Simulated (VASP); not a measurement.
Crystal: TaRu.

```xyz
2
Lattice="3.1870 0.0000 0.0000 0.0000 3.1870 0.0000 0.0000 0.0000 3.1870" Properties=species:S:1:pos:R:3 pbc="T T T"
Ta    1.5935    1.5935    1.5935
Ru    0.0000    0.0000    0.0000
```

| Property | Result |
| --- | --- |
| Program | VASP 6.6.1 |
| Task | single point |
| Functional | PBE |
| Potentials or basis | VASP PAW PBE potentials, release 64 (Ta_pv, Ru_pv) |
| Cutoff | 520 eV |
| k mesh | 8 × 8 × 8 |
| Occupations | fermi-dirac, width 0.05 eV |
| Spin | no spin polarisation |

On this cell: pressure -2.7 GPa; largest force zero by symmetry; band gap on the k mesh none (metal or under the smearing width).

The same run follows on a disturbed copy (atoms moved at random, drawn with an rms of 0.05 Å):

```xyz
2
Lattice="3.1870 0.0000 0.0000 0.0000 3.1870 0.0000 0.0000 0.0000 3.1870" Properties=species:S:1:pos:R:3 pbc="T T T"
Ta    1.5433    1.5920    1.6157
Ru   -0.0075   -0.0529    0.0197
```

Q: What does the disturbed cell give?

A: The energy (extrapolated to zero smearing) moves by +4.3 meV/atom; pressure -2.4 GPa; largest force 0.264 eV/Å; band gap on the k mesh none (metal or under the smearing width).

Forces in eV/Å, atoms in the order of the input:
```
Ta   0.170 -0.201 -0.010
Ru  -0.170  0.201  0.010
```

Stress tensor (GPa, compression positive):
```
-2.43 -0.12  0.00
-0.12 -2.56  0.01
 0.00  0.01 -2.16
```

Of two timed runs behind this (PBE single point; inputs of 2 atoms), the shorter took 15 s of wall time and the longer 59 s, on one MPI rank of Intel Xeon Platinum 8488C (Sapphire Rapids). Launch command: `mpirun -np 1 vasp_std > vasp.out`. The hosts were shared with other jobs, which can slow a run.
